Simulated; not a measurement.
**What moves the pressure of ZrRh?**

```
CELL_PARAMETERS angstrom
3.29500 0.00000 0.00000
0.00000 3.29500 0.00000
0.00000 0.00000 3.29500
ATOMIC_POSITIONS crystal
Zr 0.50000 0.50000 0.50000
Rh 0.00000 0.00000 0.00000
```

Atoms are numbered in the order listed.

The cell is COD entry 1523579, as deposited and not checked against the literature; nothing was relaxed.

Spin polarisation is left out, and whether a magnetic state lies lower isn't shown here.

Computed with DFT, PBE, all-electron LAPW, scalar-relativistic.

Settings: a Γ-centred 11×11×11 k mesh, Fermi–Dirac smearing of 0.05 eV, basis error target 1 meV/atom, no spin polarisation.

In this reference run the pressure is 0.1 GPa (positive in compression). Each change below is made alone, on the same k mesh, with fractional coordinates held unless an atom is moved; x, y and z are the Cartesian axes.

(1) Order the changes by the shift of the pressure, most negative first.
A. atom 2 (Rh) moved by (0.0173, 0.0173, 0.0173) Å
B. x and y strained by -1.5 %, z held
C. volume scaled by 0.975
D. volume scaled by 1.025

## Answers

(1) D (-3.9 GPa), A (0.0 GPa), C (+4.4 GPa), B (+5.2 GPa).

Cost: 5 timed runs behind this (inputs of 2 atoms) took 20 to 86 s of wall time each (median 31 s), on one thread of Arm Neoverse V1 (where recorded). Launch command of the longest: `dft run input.yaml --threads 1 --pin off --max-ram 2048MiB --backend cpu --events-out ev --progress --plain --runs-dir out`. Some hosts were shared, so the times are rough. The program was a development build.
